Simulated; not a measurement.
Calculated with an electronic-structure code: LiHS, single run

Launch command:

```bash
dft run input.yaml --threads 1 --pin off --max-ram 2560MiB --backend cpu --events-out ev --progress --plain --runs-dir out
```

Input:

```yaml
crystal:
  lattice:
    - [-6.125885, 0.0, 0.0]
    - [0.0, -2.795062, 2.743513]
    - [0.0, 2.795062, 2.743513]
  atoms:
    - { symbol: Li, position: [0.5, 0.50166, 0.50166] }
    - { symbol: Li, position: [0.0, 0.50166, 0.50166] }
    - { symbol: S, position: [0.25, 0.47534, 0.99876] }
    - { symbol: S, position: [0.75, 0.99876, 0.47534] }
    - { symbol: H, position: [0.75, 0.98349, 0.13309] }
    - { symbol: H, position: [0.25, 0.13309, 0.98349] }
  symmetry: { tolerance: 0.0003 }
kpoints:
  mp_grid: { grid: [3, 5, 5], shift: [0, 0, 0] }
magnetization:
  spin_polarized: false
scf:
  occupations: { method: cold, width: 0.0144 }
  max_iter: 50
hamiltonian:
  pseudopotentials: { kind: paw }
  xc: lda+u
basis:
  ecutwfc: 420
output:
  forces: true
  stress: true
  eigenvalues: true
```

Origin of the cell: a database entry, scaled a little.

Output:

```
Error: YAML parse error: error: line 23 column 7: hamiltonian.xc: unknown variant `lda+u`, expected one of `lda`, `lda-pw`, `pw92`, `pbe`, `pbesol`, `rpbe`, `revpbe`, `blyp`, `pbe0`, `revpbe0`, `b3lyp`, `b3lyp5`, `hse06`, `wpbeh`, `hiss`, `lc_wpbe`, `cam_b3lyp`, `hf`, `r2scan`, `r2scanh`, `r2scan0`, `r2scan50`
  --> <input>:23:7
   |
21 | hamiltonian:
22 |   pseudopotentials: { kind: paw }
23 |   xc: lda+u
   |       ^ hamiltonian.xc: unknown variant `lda+u`, expected one of `lda`, `lda-pw`, `pw92`, `pbe`, `pbesol`, `rpbe`, `revpbe`, `blyp`, `pbe0`, `revpbe0`, `b3lyp`, `b3lyp5`, `hse06`, `wpbeh`, `hiss`, `lc_wpbe`, `cam_b3lyp`, `hf`, `r2scan`, `r2scanh`, `r2scan0`, `r2scan50`
24 | basis:
25 |   ecutwfc: 420
   |
```

Problem. Why did it fail?

Solution. It holds an unknown functional: `hamiltonian.xc` typed as lda+u. The program refused the input.

Time and hardware: the run behind this (6 atoms in its input) lasted 0.03 s of wall time on one thread of Arm Neoverse V1. The host was shared, so the time is rough. The program was a development build.
